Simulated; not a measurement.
The system is LaC2.

```xyz
3
Lattice="-1.9670 1.9670 3.2860 1.9670 -1.9670 3.2860 1.9670 1.9670 -3.2860" Properties=species:S:1:pos:R:3 pbc="T T T"
La    0.0000    0.0000    0.0000
C     0.0000    0.0000    3.9235
C     0.0000    0.0000    2.6485
```

Base run:

| Property | Result |
| --- | --- |
| Program | unnamed code |
| Functional | r2SCAN |
| Potentials or basis | all-electron LAPW, scalar-relativistic |
| Cutoff | 595 eV (chosen from the basis error) |
| Basis error allowed | 0.002 eV/atom |
| k mesh | 10 × 10 × 10 |
| Occupations | fermi-dirac, width 0.05 eV |
| Spin | no spin polarisation |

Its results: pressure 1.8 GPa; largest force 0.764 eV/Å.

Question: The run is repeated on the same cell with these changes: functional from r2SCAN to LDA. What comes out?

Answer: Pressure -3.8 GPa; largest force 0.771 eV/Å.

Wall time of the runs with 3 atoms in the input: LDA band structure, 42 s; r2SCAN band structure, 46 s. They ran on 4 threads of Arm Neoverse V1. Each time covers all that its run computed. The hosts were shared with other jobs. The program was a development build.
